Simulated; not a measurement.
Starting structure of a cell relaxation (symmetry kept):

```cif
data_structure
_symmetry_space_group_name_H-M 'P 1'
_symmetry_Int_Tables_number 1
_cell_length_a 5.7294
_cell_length_b 5.7294
_cell_length_c 5.7294
_cell_angle_alpha 138.640
_cell_angle_beta 138.640
_cell_angle_gamma 59.924
_cell_volume 81.28
loop_
_atom_site_label
_atom_site_type_symbol
_atom_site_fract_x
_atom_site_fract_y
_atom_site_fract_z
_atom_site_occupancy
Ca1 Ca 0.00000 0.00000 0.00000 1
P1 P 0.63571 0.63571 0.00000 1
P2 P 0.36429 0.36429 0.00000 1
Ru1 Ru 0.75000 0.25000 0.50000 1
Ru2 Ru 0.25000 0.75000 0.50000 1
```

All numbers below come from DFT PBE, scalar-relativistic, plane waves, PAW.

Settings: cutoff 420 eV, Γ-centred mesh 12×12×12 on the computed 5-atom cell, Gaussian smearing of 0.10 eV; no spin polarisation.

Task: What does it relax to?

Result: The volume goes up by 0.08 Å³/atom to 16.33 Å³/atom, and the energy falls by 3.1 meV/atom. Final structure:
```
CELL_PARAMETERS angstrom
-2.03499 2.03499 4.93031
2.03499 -2.03499 4.93031
2.03499 2.03499 -4.93031
ATOMIC_POSITIONS crystal
Ca 0.00000 0.00000 0.00000
P 0.63317 0.63317 0.00000
P 0.36683 0.36683 0.00000
Ru 0.75000 0.25000 0.50000
Ru 0.25000 0.75000 0.50000
```

Cost: 1 run of about 2.3 core-minutes, on Arm Neoverse V1 (shared hosts).